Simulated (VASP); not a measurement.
Here is a VASP 6.6.1 calculation.

INCAR

```
PREC = Accurate
ENCUT = 520
EDIFF = 1E-6
ISMEAR = -1
SIGMA = 0.15
LREAL = F
LASPH = T
NELM = 100
ALGO = Fast
ISIF = 2
LWAVE = F
LCHARG = F
GGA = PE
NBANDS = 38
```

Contents of KPOINTS:

```
Automatic mesh
0
Gamma
  2 2 2
```

POSCAR

```
Sc4H9
1.0
    4.7681740000      0.0000000000      0.0000000000
    0.0000000000      4.7681740000      0.0000000000
    0.0000000000      0.0000000000      4.7681740000
Sc H
4 9
Direct
   -0.0536683435      0.0958647902      0.0290677312
    0.4265154753      0.6087865082      0.0689362427
    0.4422867119      0.0626235536      0.5545099655
   -0.0385891958      0.5576558238      0.5138445032
    0.2276343103      0.3277984402      0.3094895446
    1.1640305073      0.7758106143      0.8338202423
    0.6507522586      0.8844056446      0.2762483081
    0.0466216208      0.1479182597      0.5917779007
    0.6713681170      0.3171444666      0.7932596420
    0.1585093161      0.8193492939      0.2730814773
    0.1719316451      1.3430717923      0.7660374810
    0.7455474570      0.4019568078      0.2010203487
    0.6330935071     -0.2502844905     -0.2747173237
```

Potentials or basis: VASP PAW PBE potentials, release 64 (Sc_sv, H).

Launch:

```sh
$ cat potpaw_PBE.64/Sc_sv/POTCAR potpaw_PBE.64/H/POTCAR > POTCAR
$ mpirun -np 1 vasp_std > vasp.out
```

Q: Predict the band gap on the k mesh.

A: None (metal or under the smearing width).

Q: What does it give for the largest force?

A: 1.854 eV/Å.

Q: Predict the pressure.

A: 7.0 GPa.

Stress tensor (GPa, compression positive):
```
 7.08 -2.20  0.51
-2.20  7.20  0.73
 0.51  0.73  6.74
```

Caveat: the k mesh is coarse (spacing up to 0.66 Å⁻¹), so the values aren't converged.

The PBE single point behind this (13 atoms in its input) needed 62 s (wall time) on one MPI rank of Intel Xeon Platinum 8488C (Sapphire Rapids). The host was shared, so the time is rough.
